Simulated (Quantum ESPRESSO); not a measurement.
Crystal: ScF3.

```
Sc F
1.0
     4.01245    0.00000    0.00000
     0.00000    4.01245    0.00000
     0.00000    0.00000    4.01245
Sc F
1 3
Direct
  0.00000 0.00000 0.00000
  0.00000 0.00000 0.50000
  0.00000 0.50000 0.00000
  0.50000 0.00000 0.00000
```

| Quantity | Value |
| --- | --- |
| Program | Quantum ESPRESSO 7.5 |
| Task | phonons |
| Functional | LDA |
| Potentials or basis | JTH 2.0 LDA |
| Cutoff | 707 eV |
| Density cutoff | 4245 eV |
| k mesh | 4 × 4 × 4, shifted |
| Occupations | fermi-dirac, width 0.05 eV |
| Spin | no spin polarisation |
| Form of the LDA correlation | PW92 |
| Mixing beta | 0.5 |
| Most SCF iterations | 120 |
| SCF threshold | 8e-10 Ry |

The first run showed a gap, so the response started from a second, tighter run with fixed occupations.

Problem. Which optical modes does the crystal have at the zone centre, and which show in infrared and Raman spectra?

Solution. The optical modes are T2u + 2T1u. Infrared active: 2T1u. None is Raman active.

Optical modes at Γ, degenerate ones joined, polar ones without the macroscopic field:
| cm⁻¹ | components | symmetry | active in | IR intensity, summed ((D/Å)²/amu) |
| --- | --- | --- | --- | --- |
| 137 | 3 | T2u | silent | 0.00 |
| 200 | 3 | T1u | IR | 11.85 |
| 454 | 3 | T1u | IR | 41.72 |

Zone-centre frequencies without and with the macroscopic field along z (cm⁻¹):
|  | optical modes in rising order |
| --- | --- |
| without | 137 137 137 200 200 200 454 454 454 |
| with the field | 137 137 137 200 200 253 454 454 666 |

Caveat: the cell is more than 3 GPa from zero pressure, which shifts response properties.

The LDA phonon run behind this took 7.8 min on one thread of Intel Xeon at 2.5 GHz (Skylake/Cascade Lake). The host was shared with other jobs, which can slow a run.
